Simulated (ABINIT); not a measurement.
Input of an ABINIT 10.8.3 (patched build) run:

Contents of run.abi:

```
# Pseudopotentials
pp_dirpath "./"
pseudos "27_Co_17_1.6_2.2_pbe_n_v1.0.psp8, 22_Ti_12_2.0_2.8_pbe_n_v1.0.psp8"

# Structure
acell 3*1.0 Angstrom
rprim
     3.5710000000     0.0000000000     0.0000000000
     0.0000000000     3.5710000000     0.0000000000
     0.0000000000     0.0000000000     3.5710000000
ntypat 2
znucl 27 22
natom 4
typat 1 1 1 2
xred
     0.5000000000     0.5000000000     0.0000000000
     0.5000000000     0.0000000000     0.5000000000
     0.0000000000     0.5000000000     0.5000000000
     0.0000000000     0.0000000000     0.0000000000

# Plane-wave basis
ecut 30.0

# k points
kptopt 1
ngkpt 5 5 5
nshiftk 1
shiftk 0.0 0.0 0.0

# Exchange and correlation
ixc 11

# Bands and occupations
nband 40
occopt 3
tsmear 0.05 eV

# Spin
nsppol 2
spinat
     0.0000000000     0.0000000000     2.0000000000
     0.0000000000     0.0000000000     2.0000000000
     0.0000000000     0.0000000000     2.0000000000
     0.0000000000     0.0000000000     1.0000000000

# SCF cycle
nstep 100
tolvrs 1.0e-10

# Output
iomode 3
prtwf 0
prtden 0
prteig 0
prtebands 0
prtvol 2
```

Potentials or basis: SPMS NC PBE v1.0.

Launch:

```sh
$ abinit run.abi > log 2>&1
```

Question: What does it give for the site moments?

Answer: Co +1.01; Ti -0.37 μB.

Question: Estimate the pressure.

Answer: 5.1 GPa.

Question: Estimate the net moment.

Answer: 2.34 μB per cell.

Caveat: small starting moments can end in a higher magnetic state in this program.

A run of the PBE single point behind this (4 atoms in its input) took 1.8 min (wall time) on one thread of Arm Neoverse V1. The host was shared, so the time is rough.
